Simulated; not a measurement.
ZnNi3C and its elements, a formation energy from the elements

Computed with the DFT code, driven from Python.

The script reads `znni3c_znni3c.vasp`:
```text
ZnNi3C
1.0
   3.76625300    0.00000000    0.00000000
   0.00000000    3.76625300    0.00000000
   0.00000000    0.00000000    3.76625300
Zn Ni C
1 3 1
Direct
   0.00000000    0.00000000    0.00000000
   0.00000000    0.50000000    0.50000000
   0.50000000    0.50000000    0.00000000
   0.50000000    0.00000000    0.50000000
   0.50000000    0.50000000    0.50000000
```

`znni3c_zn.vasp`
```text
Zn
1.0
   2.67000000    0.00000000    0.00000000
  -1.33500000    2.31228783    0.00000000
   0.00000000    0.00000000    4.96600000
Zn
2
Direct
   0.33333333    0.66666667    0.25000000
   0.66666667    0.33333333    0.75000000
```

Input file `znni3c_ni.cif`:
```cif
data_Ni
_cell_length_a 2.491752
_cell_length_b 2.491752
_cell_length_c 2.491752
_cell_angle_alpha 60.00000
_cell_angle_beta 60.00000
_cell_angle_gamma 60.00000
_symmetry_space_group_name_H-M 'P 1'
_symmetry_Int_Tables_number 1
loop_
_symmetry_equiv_pos_as_xyz
'x, y, z'
loop_
_atom_site_label
_atom_site_type_symbol
_atom_site_fract_x
_atom_site_fract_y
_atom_site_fract_z
Ni1 Ni    0.000000    0.000000    0.000000
```

Input file `znni3c_c.cif`:
```cif
data_C
_cell_length_a 3.635000
_cell_length_b 3.635000
_cell_length_c 3.635000
_cell_angle_alpha 39.49000
_cell_angle_beta 39.49000
_cell_angle_gamma 39.49000
_symmetry_space_group_name_H-M 'P 1'
_symmetry_Int_Tables_number 1
loop_
_symmetry_equiv_pos_as_xyz
'x, y, z'
loop_
_atom_site_label
_atom_site_type_symbol
_atom_site_fract_x
_atom_site_fract_y
_atom_site_fract_z
C1 C    0.836000    0.836000    0.836000
C2 C    0.164000    0.164000    0.164000
```

`run_formation.py`
```python
"""Is ZnNi3C bound against its elements, after relaxing cells and atoms."""

from collections import Counter

import dft as az
from ase.io import read
import numpy as np

POLARISED = {"ZnNi3C", "Ni"}


def run_phase(name, crystal):
    calc = (
        crystal.calculation()
        .functional("pbesol")
        .scf(max_iterations=100, extra_bands=6, algorithm="direct_min")
        .basis(500)
        .kpoints(spacing=0.3)
        .occupations("gaussian", width=0.1)
        .stress()
    )
    if name in POLARISED:
        calc = calc.spin("collinear")
    calc = calc.relax(force_tolerance=0.02, max_steps=40, cell=True)
    return calc.run(threads=1, backend="cpu")


def counts(outcome):
    return Counter(site.symbol for site in outcome.lattice.sites)

def formation_energy(outcome, mu):
    n = counts(outcome)
    return (outcome.report["energy_sigma0_ev"] - sum(k * mu[element] for element, k in n.items())) / sum(n.values())


def volume_per_atom(outcome):
    return abs(np.linalg.det(outcome.lattice.cell_ang)) / len(outcome.lattice.sites)


def main() -> None:
    phases = {}
    atoms = read("znni3c_znni3c.vasp", format="vasp")
    znni3c = az.Crystal.from_ase(atoms).moments(Ni=1.5)
    phases["ZnNi3C"] = znni3c
    atoms = read("znni3c_zn.vasp", format="vasp")
    zn = az.Crystal.from_ase(atoms)
    phases["Zn"] = zn
    atoms = read("znni3c_ni.cif")
    ni = az.Crystal.from_ase(atoms).moments(Ni=1.5)
    phases["Ni"] = ni
    atoms = read("znni3c_c.cif")
    c = az.Crystal.from_ase(atoms)
    phases["C"] = c

    done = {name: run_phase(name, crystal) for name, crystal in phases.items()}

    # chemical potentials of the elements at zero temperature
    references = {"Zn": "Zn", "Ni": "Ni", "C": "C"}
    mu = {element: done[name].report["energy_sigma0_ev"] / len(done[name].lattice.sites) for element, name in references.items()}

    target = done["ZnNi3C"]
    heat = formation_energy(target, mu)
    rows = [(name, len(o.lattice.sites), volume_per_atom(o), formation_energy(o, mu)) for name, o in done.items()]
    print("     phase       atoms  V (A^3/atom)  E_form (eV/atom)")
    for row in rows:
        print(f"{str(row[0]):>10}  {row[1]:10d}  {row[2]:12.3f}  {row[3]:16.4f}")


if __name__ == "__main__":
    main()
```

Running `python run_formation.py` prints:
```text
DeckWarning: the band count 41 (scf.n_extra_bands) hosts the net moment |M| = 4.5000 μB (N_el = 70) but caps the reachable moment at 2·n_bands − N_el = 12.0000 μB, below the 45 bands that the [...]
RunWarning: the starting moments were not kept: the SCF closed with an absolute magnetisation of 2.4e-6 μB, where they sum to 4.5 μB in size (3 sites). That is at most 0.1 of that sum. Measured as [...]
     phase       atoms  V (A^3/atom)  E_form (eV/atom)
    ZnNi3C           5        10.296           -0.0941
        Zn           2        14.210            0.0000
        Ni           1        10.364            0.0000
         C           2         9.505            0.0000
```
(Warnings from the package without file and line, shortened, repeats left out.)

What to keep in mind:
- The settings weren't tested for convergence.
- The SCF didn't keep the moments it started from (some shrank, vanished or turned); what is printed is the state reached.
- The cells come from databases of deposited and of computed structures, and not all need be stable phases.
- The compound is the structure given, not necessarily its lowest; energies are at zero temperature, with no correction for gases. Magnetic phases start from parallel moments and may not end in their lowest magnetic state. A semilocal functional's error on such energies is often 0.05 to 0.1 eV an atom, and 0.1 to 0.3 eV against gases such as O2 or F2.
- It ran for 5.3 min on 1 thread of Arm Neoverse V1, with other jobs on the host, peak memory 0.72 GiB.

(Lines on the test bed's own set-up are left out of the output.)
